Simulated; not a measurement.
# SrN2: a single-point run

Wanted: a converged single-point run for SrN2, and a check of what comes out. The structure is shown as the input types it.

Program: an electronic-structure code. Level of theory: DFT, PBE, PAW with the program's default frozen-core files, scalar-relativistic (as first typed). These are calculated values, not measurements.

## Step 1: The starting structure

Symmetry: I4/mmm, No. 139, tetragonal system. Conventional cell: a = 3.812 Å, b = 3.812 Å, c = 6.283 Å, α = 90.00°, β = 90.00°, γ = 90.00°. Sr (site symmetry 4/mmm) has 10 N at 2.53 to 2.76 Å as nearest neighbours. N (site symmetry 4mm) has 1 N at 1.23 Å as nearest neighbours.

As a file:

```xyz
3
Lattice="-1.9060 1.9060 3.1413 1.9060 -1.9060 3.1413 1.9060 1.9060 -3.1413" Properties=species:S:1:pos:R:3 pbc="T T T"
Sr    0.0000    0.0000    0.0000
N     0.0000    0.0000    2.5281
N     0.0000    0.0000    3.7545
```

## Step 2: Input and run

File input.yaml:

```yaml
crystal:
  lattice:
    - [-1.90595, 1.90595, 3.1413]
    - [1.90595, -1.90595, 3.1413]
    - [1.90595, 1.90595, -3.1413]
  atoms:
    - { symbol: Sr, position: [0.0, 0.0, 0.0] }
    - { symbol: "N", position: [0.4024, 0.4024, 0.0] }
    - { symbol: "N", position: [0.5976, 0.5976, 0.0] }
kpoints:
  Mp_grid: { grid: [11, 11, 11] }
  band_path:
    path:
      - [0.0, 0.0, 0.0]
      - [0.0, 0.0, 0.5]
      - [0.25, 0.25, 0.25]
      - [0.0, 0.5, 0.0]
      - [0.0, 0.0, 0.0]
      - [0.5, 0.5, -0.5]
      - [0.3420331288, 0.6579668712, -0.3420331288]
      - [-0.3420331288, 0.3420331288, 0.3420331288]
      - [0.0, 0.0, 0.0]
    npoints: 14
scf:
  occupations: { method: fermi_dirac, width: 0.01 }
  max_iter: 75
hamiltonian:
  xc: pbe
  pseudopotentials: { kind: paw }
output:
  forces: true
  stress: true
  eigenvalues: true
  efg: { contact_densities: true }
  populations: true
```

Run with:

```console
$ dft run input.yaml --threads 1 --pin off --max-ram 4096MiB --backend cpu --events-out ev --progress --plain --runs-dir out
```

**Question.** How will this run end, and is anything wrong with its input?

The run ended at the input check. Its message: «line 11 column 3: unknown field `Mp_grid`, expected one of mp_grid, list, band_path, initial_grid, further_shifts»

Look at the input: kpoints.Mp_grid.grid is [11, 11, 11]; kpoints.mp_grid.grid is missing. A key is misspelt, and the program accepts no key that it doesn't know.

The cure: spell the key as the program lists it.
